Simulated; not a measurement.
BaMoO₃: computed properties

The calculation used DFT PBE, scalar-relativistic, plane waves, PAW.

Settings: cutoff 420 eV, Γ-centred mesh 10×10×10 on the computed 5-atom cell, Gaussian smearing of 0.10 eV; no spin polarisation.

The structure is relaxed at this level of theory with its symmetry kept. Whether it is the stable form of this composition wasn't checked.

```xyz
5
Lattice="4.0597 0.0000 0.0000 0.0000 4.0597 0.0000 0.0000 0.0000 4.0597" Properties=species:S:1:pos:R:3 pbc="T T T"
Ba    2.0298    2.0298    2.0298
Mo    0.0000    0.0000    0.0000
O     0.0000    2.0298    0.0000
O     0.0000    0.0000    2.0298
O     2.0298    0.0000    0.0000
```

Problem. Formation energy from the elements' standard states (uncorrected)?

Solution. -2.381 eV/atom.

Problem. Density of states at the Fermi level?

Solution. 1.96 states/eV per cell.

Problem. Löwdin character within 0.5 eV of the Fermi level?

Solution. Mo 4d 70 %, O 2p 26 %.

Problem. Bulk modulus?

Solution. 177 GPa.

Problem. Its pressure derivative?

Solution. 4.6.

Problem. Bader charges (e)?

Solution. Ba (1 in the cell) 1.54, Mo (1 in the cell) 2.12, O (3 in the cell) -1.22.

Spin-orbit coupling is left out, which matters for the bands of heavy elements. Spin polarisation was left out, and a magnetic state may lie lower.

A ferromagnetic start lost its moments in a first run, so spin was left out; other magnetic orders weren't tried.

Symmetry holds off the tilts and polar distortions that many cubic perovskites undergo.

Time and hardware: 12 of the runs behind this needed 3.3 to 81 s of wall time each (median 6.9 s), on one thread of Intel Xeon Platinum 8375C (Ice Lake), where recorded. Among them: PBE single point (8 runs), 6 to 81 s each; PBE cell relaxation, 29 s. Each time covers all that its run computed. Some hosts were shared with other jobs. The program was a development build.
